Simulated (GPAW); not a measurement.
# InAs (F-43m) in GPAW: notebook

Aim: see how the results for InAs move with the level of theory and the settings. Levels: revPBE, vdW-DF, PBEint, r2SCAN, PBE. Tasks: band structure, equation of state.

All numbers are computed with GPAW 26.7.0; they aren't measurements. Logs are shortened: lines on timing, memory, paths and dates and some standing lists are left out, and cuts for length are marked. The log counts tension as positive stress, the text compression.

**Measured values to compare with.**

A printed reference work, data compilation reports, for a bulk crystal of InAs at 4.2 K: band gap 0.418 eV (direct).

The runs below are set against these values where they give the same quantity.

### Step 1. The structure

It takes space group F-43m (No. 216, cubic). The conventional cell has a = 6.036 Å, b = 6.036 Å, c = 6.036 Å, α = 90.00°, β = 90.00°, γ = 90.00°. Around In (site symmetry -43m) lie 4 As at 2.61 Å. As (site symmetry -43m) has 4 In at 2.61 Å as nearest neighbours.

### Step 2. Band structure, revPBE, spin-orbit coupling, no magnetisation

Contents of run.py:

```python
import numpy as np
from ase.dft.bandgap import bandgap
from ase.io import write
from ase.spacegroup import crystal
from ase.units import GPa
from gpaw import GPAW, PW
from gpaw.spinorbit import soc_eigenstates

# In 4a
# As 4c
atoms = crystal(['In', 'As'],
                basis=[[0.0, 0.0, 0.0],
                       [0.25, 0.25, 0.25]],
                spacegroup=216, setting=1,  # F-43m
                cellpar=[6.036, 6.036, 6.036, 90.0, 90.0, 90.0],
                primitive_cell=True)

calc = GPAW(mode=PW(600),
            xc='revPBE',
            kpts={'size': (6, 6, 6), 'gamma': True},
            occupations={'name': 'fermi-dirac', 'width': 0.05},
            nbands=18,
            convergence={'density': 1e-05, 'energy': 1e-05},
            maxiter=150,
            txt='gpaw.txt')
atoms.calc = calc
energy = atoms.get_potential_energy()
forces = atoms.get_forces()
stress = atoms.get_stress()
calc.write('gs.gpw')
write('result.traj', atoms)
print(f'Energy: {energy:.6f} eV')
print('Forces (eV/A):')
print(forces.round(4))
print('Stress (GPa):', (stress / GPa).round(3))
print('Fermi level:', round(calc.get_fermi_level(), 4), 'eV')
print(f'Gap: {bandgap(calc)[0]:.4f} eV, direct: {bandgap(calc, direct=True)[0]:.4f} eV')

path = atoms.cell.bandpath('GXWKGLUWLK,UX', npoints=60, eps=1e-4)
bs_calc = calc.fixed_density(kpts=path, symmetry='off', nbands=30,
                             convergence={'bands': 'CBM+6.0', 'eigenstates': 1e-6}, txt='bands.txt')
bs = bs_calc.band_structure()
bs.write('bs.json')
print(f'Gap on the path: {bandgap(bs_calc)[0]:.4f} eV')

soc = soc_eigenstates(bs_calc, theta=90, phi=0)
np.savetxt('soc_bands.dat', soc.eigenvalues(), fmt='%.4f')
mesh = soc_eigenstates('gs.gpw', theta=90, phi=0)
np.savetxt('soc_mesh.dat', mesh.eigenvalues(), fmt='%.4f')
print('Fermi level with spin-orbit coupling:', round(mesh.fermi_level, 4), 'eV')
```

Potentials or basis: the program's PAW data sets (release 1.2.1) made for this functional, pw.

The run is started by

```
$ OMP_NUM_THREADS=1 python run.py
```

gpaw.txt:

```text
__  _  _
 | _ |_)|_||  |
 |__||  | ||/\| - 26.7.0

Input parameters:
  mode=PW(ecut=600.0),
  convergence={'density': 1e-05, 'energy': 1e-05},
  kpts=MonkhorstPack(size=(6, 6, 6), gamma=True),
  maxiter=150,
  nbands=18,
  occupations=Occupations(name='fermi-dirac', width=0.05),
  xc=XC(name='revPBE')

Diagonalizing LCAO Hamiltonian
Converting LCAO to pw mode

            As

       In

Atoms  # Å, Bohr magnetons
|   | symbol |        x |        y |        z |    initial magnetic moments |
|---|--------|----------|----------|----------|-----------------------------|
| 0 |     In | 0.000000 | 0.000000 | 0.000000 | ( 0.0000,  0.0000,  0.0000) |
| 1 |     As | 1.509000 | 1.509000 | 1.509000 | ( 0.0000,  0.0000,  0.0000) |

Unit cell  # Å
| periodic |        x |        y |        z |  lengths |    angles |
|----------|----------|----------|----------|----------|-----------|
|      yes | 0.000000 | 3.018000 | 3.018000 | 4.268097 | 60.000000 |
|      yes | 3.018000 | 0.000000 | 3.018000 | 4.268097 | 60.000000 |
|      yes | 3.018000 | 3.018000 | 0.000000 | 4.268097 | 60.000000 |

Number of symmetries: 24
Symmetry operations  # r_c * U_cc + t_c -> r_c
|    | kind |            matrix            |
|----|------|------------------------------|
|  0 |  E   |  1, 0, 0,  0, 1, 0,  0, 0, 1 |
|  1 |  σ   |  1, 0, 0,  0, 0, 1,  0, 1, 0 |
|  2 |  σ   |  1, 0,-1,  0, 1,-1,  0, 0,-1 |
|  3 |  C3  |  1, 0,-1,  0, 0,-1,  0, 1,-1 |
|  4 |  C3  |  1,-1, 0,  0,-1, 1,  0,-1, 0 |
|  5 |  σ   |  1,-1, 0,  0,-1, 0,  0,-1, 1 |
|  6 |  σ   |  0, 1, 0,  1, 0, 0,  0, 0, 1 |
|  7 |  C3  |  0, 1, 0,  0, 0, 1,  1, 0, 0 |
|  8 |  C2  |  0, 1,-1,  1, 0,-1,  0, 0,-1 |
|  9 |  S4  |  0, 1,-1,  0, 0,-1,  1, 0,-1 |
| 10 |  C3  |  0, 0, 1,  1, 0, 0,  0, 1, 0 |
| 11 |  σ   |  0, 0, 1,  0, 1, 0,  1, 0, 0 |
| 12 |  S4  |  0, 0,-1,  1, 0,-1,  0, 1,-1 |
| 13 |  C3  |  0, 0,-1,  0, 1,-1,  1, 0,-1 |
| 14 |  S4  |  0,-1, 1,  1,-1, 0,  0,-1, 0 |
| 15 |  C2  |  0,-1, 1,  0,-1, 0,  1,-1, 0 |
| 16 |  C3  |  0,-1, 0,  1,-1, 0,  0,-1, 1 |
| 17 |  S4  |  0,-1, 0,  0,-1, 1,  1,-1, 0 |
| 18 |  S4  | -1, 1, 0, -1, 0, 1, -1, 0, 0 |
| 19 |  C3  | -1, 1, 0, -1, 0, 0, -1, 0, 1 |
| 20 |  C3  | -1, 0, 1, -1, 1, 0, -1, 0, 0 |
| 21 |  S4  | -1, 0, 1, -1, 0, 0, -1, 1, 0 |
| 22 |  σ   | -1, 0, 0, -1, 1, 0, -1, 0, 1 |
| 23 |  C2  | -1, 0, 0, -1, 0, 1, -1, 1, 0 |

BZ-sampling:
  Number of BZ points: 216
  Number of IBZ points: 16

  Monkhorst-Pack size: [6, 6, 6]
  Monkhorst-Pack shift: [0.08333333333333333, 0.08333333333333333, 0.08333333333333333]

K-points  # in reciprocal-cell coordinates
|     |                                coordinates |     weight |
|-----|--------------------------------------------|------------|
|   0 | (  0.00000000,   0.00000000,   0.00000000) | 0.00462963 |
|   1 | (  0.16666667,   0.16666667,   0.00000000) | 0.02777778 |
|   2 | (  0.16666667,   0.16666667,   0.16666667) | 0.03703704 |
|   3 | (  0.33333333,   0.16666667,   0.16666667) | 0.05555556 |
|   4 | (  0.33333333,   0.33333333,  -0.33333333) | 0.05555556 |
|   5 | (  0.33333333,   0.33333333,   0.00000000) | 0.02777778 |
|   6 | (  0.33333333,   0.33333333,   0.16666667) | 0.11111111 |
|   7 | (  0.33333333,   0.33333333,   0.33333333) | 0.03703704 |
|   8 | (  0.50000000,   0.33333333,  -0.33333333) | 0.11111111 |
|   9 | (  0.50000000,   0.33333333,  -0.16666667) | 0.05555556 |
| ... |                                            |            |
|  15 | (  0.50000000,   0.50000000,   0.50000000) | 0.01851852 |

Plane wave coefficients: 1853
Cutoff: 600.0 eV

Spin-components: 1 (collinear spins)
Bands:           18
Projectors:      11
Spin-degeneracy: 2
Datatype:        complex128

Parallelization:
  kpt:    1
  domain: 1
  band:   1

Density:
  Valence electrons: 18.0
  Components: 1
  Grid points: [25 25 25]
  Charge: 0.0  # |e|

Potential:
  Grid points: [25 25 25]

species:
  In:
    name:    Indium
    Z:       49.0
    valence: 13
    core:    36
    charge:  0.0  # [|e|]
    compensation charges:
      type: gauss
      rc: 0.36  # [Å]
      lmax: 2
    cutoffs:
      filter: 2.09  # [Å]
      core: 2.48  # [Å]
    projectors
    | kind |    occ | energy [eV] | rcut [Å] |
    |------|--------|-------------|----------|
    |   5s |  2.000 |      -8.129 |    1.185 |
    |   5p |  1.000 |      -2.456 |    1.244 |
    |   4d | 10.000 |     -18.611 |    1.148 |
    |    s |        |      19.083 |    1.185 |
    |    p |        |      24.755 |    1.244 |
    |    d |        |       8.601 |    1.148 |

    Using partial waves for In as LCAO basis

  As:
    name:    Arsenic
    Z:       33.0
    valence: 5
    core:    28
    charge:  0.0  # [|e|]
    compensation charges:
      type: gauss
      rc: 0.33  # [Å]
      lmax: 2
    cutoffs:
      filter: 1.87  # [Å]
      core: 2.96  # [Å]
    projectors
    | kind |    occ | energy [eV] | rcut [Å] |
    |------|--------|-------------|----------|
    |   4s |  2.000 |     -14.425 |    1.058 |
    |   4p |  3.000 |      -5.155 |    1.058 |
    |    s |        |      12.786 |    1.058 |
    |    p |        |      22.056 |    1.058 |
    |    d |        |       0.000 |    1.058 |

    Using partial waves for As as LCAO basis

Reference energy: -221489.167599  # eV

eigensolver:
  PPCG
  Converge bands: occupied
  niter=2

density mixing:
  MSR1-Mixer
  Pratt-step length: 0.05
  Maximum mixing coefficient: 0.75
  Old densities: 10
  SVD Regularization: 0.005
  Good broyden scale: 1.0
  Trust region scale: 1.0
  Backstep threshold: 4.0
  History deletion threshold: 6.0
  Fourier metric: weight=20.0, sigma=0.015

occupation numbers:
  Fermi-Dirac:
    width: 0.0500  # eV

poisson solver:
  ecut: 4800.0  # eV

xc functional:
  name: revPBE with 2 nearest neighbor stencil

convergence criteria:
- Maximum integral of absolute [dens]ity change: 1e-05 electrons / valence electron
- Maximum [total energy] change in last 3 cyles: 1e-05 eV / valence electron
- Maximum integral of absolute [eigenst]ate change: 4e-08 eV^2 / valence electron
maximum number of iterations: 150

SCF iterations
|iter     | |      energy | eigst |  dens |
|---------|-|-------------|-------|-------|
|iter:   1| |   -7.485678 | -0.35 |       |
|iter:   2| |   -7.441673 | -2.34 | -1.17 |
|iter:   3| |   -7.281475 | -1.90 | -1.20 |
|iter:   4| |   -7.284797 | -3.24 | -1.80 |
|iter:   5| |   -7.285308 | -4.03 | -2.30 |
|iter:   6| |   -7.285359 | -5.49 | -3.07 |
|iter:   7| |   -7.285366c| -6.45 | -3.50 |
|iter:   8| |   -7.285366c| -7.84c| -4.50 |
|iter:   9| |   -7.285366c| -7.84c| -5.09c|

Converged in 9 steps
Energy contributions relative to reference atoms: (reference = -221489.167599)

Energy contributions:
  Kinetic:          28.250711
  Coulomb:         -25.789465
  Zero:              0.142657
  External:          0.000000
  Xc:               -9.888748
  Entropy:          -0.001040
  Spinorbit:         0.000000
  ----------------------------
  Free energy:      -7.285886
  Extrapolated:     -7.285366

dipole moment: (-23.401605, -23.401605, -23.401605)  # |e|*Ang

Fermi level: 5.032
Eigenvalues  # (at kpt = [0.000, 0.000, 0.000])
| band index |      eig [eV] | occ [0-2] |
|------------|---------------|-----------|
|          0 |        -9.347 |     2.000 |
|        ... |               |           |
|          2 |        -9.347 |     2.000 |
|          3 |        -9.220 |     2.000 |
|          4 |        -9.220 |     2.000 |
|          5 |        -6.874 |     2.000 |
|          6 |         4.921 |     1.803 |
|          7 |         4.989 |     1.407 |
[... 8 lines left out ...]
|         16 |        15.567 |     0.000 |
|         17 |        15.567 |     0.000 |

No gap
No difference between direct/indirect transitions

Forces  # eV/Ang
|        x |        y |        z |
|----------|----------|----------|
| -0.00000 |  0.00000 |  0.00000 |  # In   0
| -0.00000 | -0.00000 | -0.00000 |  # As   1

Stress tensor  # eV/Ang^3
|         x |         y |         z |
|-----------|-----------|-----------|
| -0.033646 | -0.000000 |  0.000000 |
| -0.000000 | -0.033646 |  0.000000 |
|  0.000000 |  0.000000 | -0.033646 |

# Writing to gs.gpw (mode='')
```

Run time: 38 s. Hardware: 1 thread of Arm Neoverse V1, shared host; peak memory 0.27 GiB.

What came out:

```
Free energy             : -7.2859 eV
Pressure                : 5.4 GPa
Band gap along the path : none (metal or under the smearing width)
```

Levels at the corners of the path, in eV from the Fermi level:
```tsv
point	band 14	band 15	band 16	band 17	band 18	band 19	band 20	band 21	band 22	band 23
Γ	-0.36	-0.19	-0.19	0.00	0.00	0.00	0.00	3.45	3.45	3.96
X	-5.95	-2.47	-2.47	-2.47	-2.47	1.50	1.50	2.01	2.01	9.12
W	-5.78	-3.14	-3.08	-3.04	-2.94	4.04	4.22	4.24	4.27	4.79
K	-5.79	-3.42	-3.40	-2.09	-2.09	2.06	2.06	4.19	4.24	7.12
Γ	-0.36	-0.19	-0.19	0.00	0.00	0.00	0.00	3.45	3.45	3.96
L	-5.89	-1.26	-1.26	-1.00	-1.00	0.92	0.92	4.48	4.48	4.68
U	-5.79	-3.42	-3.40	-2.09	-2.09	2.06	2.06	4.19	4.24	7.12
W	-5.78	-3.14	-3.08	-3.04	-2.94	4.04	4.22	4.24	4.27	4.79
L	-5.89	-1.26	-1.26	-1.00	-1.00	0.92	0.92	4.48	4.48	4.68
K	-5.79	-3.42	-3.40	-2.09	-2.09	2.06	2.06	4.19	4.24	7.12
U	-5.79	-3.42	-3.40	-2.09	-2.09	2.06	2.06	4.19	4.24	7.12
X	-5.95	-2.47	-2.47	-2.47	-2.47	1.50	1.50	2.01	2.01	9.12
```

Caveat: spin-orbit coupling was added after a scalar SCF, so levels and gaps hold it while energy, forces, pressure and moments don't; this program's spin-orbit splittings come out too wide for heavy elements; this crystal is a semiconductor, whose small gap the functional closes, so the metal is an error of the method.

### Step 3. Equation of state, vdW-DF

Contents of run.py:

```python
from ase import Atoms
from ase.eos import EquationOfState
from ase.io import Trajectory
from ase.units import GPa
from gpaw import GPAW, PW

atoms = Atoms(['In', 'As'],
              cell=[[0.0, 3.018, 3.018],
                    [3.018, 0.0, 3.018],
                    [3.018, 3.018, 0.0]],
              scaled_positions=[[0.0, 0.0, 0.0],
                                [0.75, 0.75, 0.75]],
              pbc=True)

traj = Trajectory('eos.traj', 'w')
volumes, energies = [], []
for x in [0.94, 0.96, 0.98, 1.0, 1.02, 1.04, 1.06]:
    a = atoms.copy()
    a.set_cell(atoms.cell * x**(1 / 3), scale_atoms=True)
    calc = GPAW(mode=PW(600),
                xc={'name': 'vdW-DF', 'backend': 'libvdwxc'},
                kpts={'size': (6, 6, 6), 'gamma': True},
                occupations={'name': 'fermi-dirac', 'width': 0.05},
                nbands=18,
                convergence={'density': 1e-05, 'energy': 1e-05},
                maxiter=150,
                txt=f'eos-{x:.2f}.txt')
    a.calc = calc
    energies.append(a.get_potential_energy(force_consistent=True))
    volumes.append(a.get_volume())
    calc.write(f'eos-{x:.2f}.gpw')
    traj.write(a)
    print(f'{x:.2f} {volumes[-1]:10.4f} A^3 {energies[-1]:14.6f} eV', flush=True)

v0, e0, B = EquationOfState(volumes, energies, eos='birchmurnaghan').fit()
print(f'V0 = {v0:.4f} A^3, E0 = {e0:.6f} eV, B0 = {B / GPa:.2f} GPa')
```

Potentials or basis: GPAW PAW data sets (gpaw-data 1.2.1), pw.

The run is started by

```
$ OMP_NUM_THREADS=1 python run.py
```

Wall time 73 s (1 thread of Arm Neoverse V1, shared host); peak memory 0.35 GiB.

The run converged. Its results:

```yaml
Equilibrium_volume: "31.28 Å³/atom (rough: see the caveat)"
Bulk_modulus: 44 GPa (rough)
```

Energy against volume, from the lowest point:
```
volume (Å³/atom)  energy (meV/atom)
          25.840             158.38
          26.389             118.31
          26.939              84.47
          27.489              56.07
          28.039              32.94
          28.588              14.47
          29.138               0.00
```

Caveat: the minimum lies near or beyond the end of the volumes run; the PAW data sets were made with another functional, which shifts forces and pressure a little.

### Step 4. Equation of state, PBEint

Contents of run.py:

```python
from ase.eos import EquationOfState
from ase.io import Trajectory, read
from ase.units import GPa
from gpaw import GPAW, PW, setup_paths

setup_paths.insert(0, '.')

atoms = read('InAs.xyz')

traj = Trajectory('eos.traj', 'w')
volumes, energies = [], []
for x in [0.94, 0.96, 0.98, 1.0, 1.02, 1.04, 1.06]:
    a = atoms.copy()
    a.set_cell(atoms.cell * x**(1 / 3), scale_atoms=True)
    calc = GPAW(mode=PW(600),
                xc='GGA_X_PBEINT+GGA_C_PBEINT',
                kpts={'size': (6, 6, 6), 'gamma': True},
                occupations={'name': 'fermi-dirac', 'width': 0.05},
                nbands=18,
                convergence={'density': 1e-05, 'energy': 1e-05},
                maxiter=150,
                txt=f'eos-{x:.2f}.txt')
    a.calc = calc
    energies.append(a.get_potential_energy(force_consistent=True))
    volumes.append(a.get_volume())
    p = -a.get_stress()[:3].mean() / GPa
    calc.write(f'eos-{x:.2f}.gpw')
    traj.write(a)
    print(f'{x:.2f} {volumes[-1]:10.4f} A^3 {energies[-1]:14.6f} eV {p:9.3f} GPa', flush=True)

v0, e0, B = EquationOfState(volumes, energies, eos='birchmurnaghan').fit()
print(f'V0 = {v0:.4f} A^3, E0 = {e0:.6f} eV, B0 = {B / GPa:.2f} GPa')
```

Contents of InAs.xyz:

```xyz
2
Lattice="0.0000000000 3.0180000000 3.0180000000 3.0180000000 0.0000000000 3.0180000000 3.0180000000 3.0180000000 0.0000000000" Properties=species:S:1:pos:R:3 pbc="T T T"
In     0.0000000000      0.0000000000      0.0000000000
As     4.5270000000      4.5270000000      4.5270000000
```

Potentials or basis: PAW data sets generated in the run's folder for this functional, pw.

The run is started by

```
$ gpaw-setup -f GGA_X_PBEINT+GGA_C_PBEINT As In
$ OMP_NUM_THREADS=1 python run.py
```

It took 74 s on 1 thread of Arm Neoverse V1, shared host; peak memory 0.23 GiB.

Results (log left out):

* Equilibrium volume: 28.55 Å³/atom
* Bulk modulus: 54 GPa
* Pressure derivative of the bulk modulus: 4.4

Energy against volume, from the lowest point:
```tsv
volume (Å³/atom)	energy (meV/atom)
25.840	52.11
26.389	31.91
26.939	17.08
27.489	7.15
28.039	1.59
28.588	0.00
29.138	1.96
```

Zero-point motion and thermal expansion aren't in these numbers.

### Step 5. Equation of state, r2SCAN

run.py, as its differences from that of step 4:

```diff
@@ -3,5 +3,3 @@
 from ase.units import GPa
-from gpaw import GPAW, PW, setup_paths
-
-setup_paths.insert(0, '.')
+from gpaw import GPAW, PW
 
@@ -15,3 +13,3 @@
     calc = GPAW(mode=PW(600),
-                xc='GGA_X_PBEINT+GGA_C_PBEINT',
+                xc='MGGA_X_R2SCAN+MGGA_C_R2SCAN',
                 kpts={'size': (6, 6, 6), 'gamma': True},
```

InAs.xyz is that of step 4.

Potentials or basis: GPAW PAW data sets (gpaw-data 1.2.1), pw.

The run is started by

```
$ OMP_NUM_THREADS=1 python run.py
```

It took 5.3 min on 1 thread of Arm Neoverse V1, shared host; peak memory 0.87 GiB.

Results (log left out):

- Equilibrium volume: 28.44 Å³/atom (rough: see the caveat)
- Bulk modulus: 57 GPa (rough)

Energy against volume, from the lowest point:
```tsv
volume (Å³/atom)	energy (meV/atom)
25.840	50.94
26.389	30.31
26.939	15.50
27.489	5.89
28.039	0.90
28.588	0.00
29.138	2.73
```

Caveat: the PAW data sets were made with another functional, which shifts forces and pressure a little.

[end of part 1 of 2]
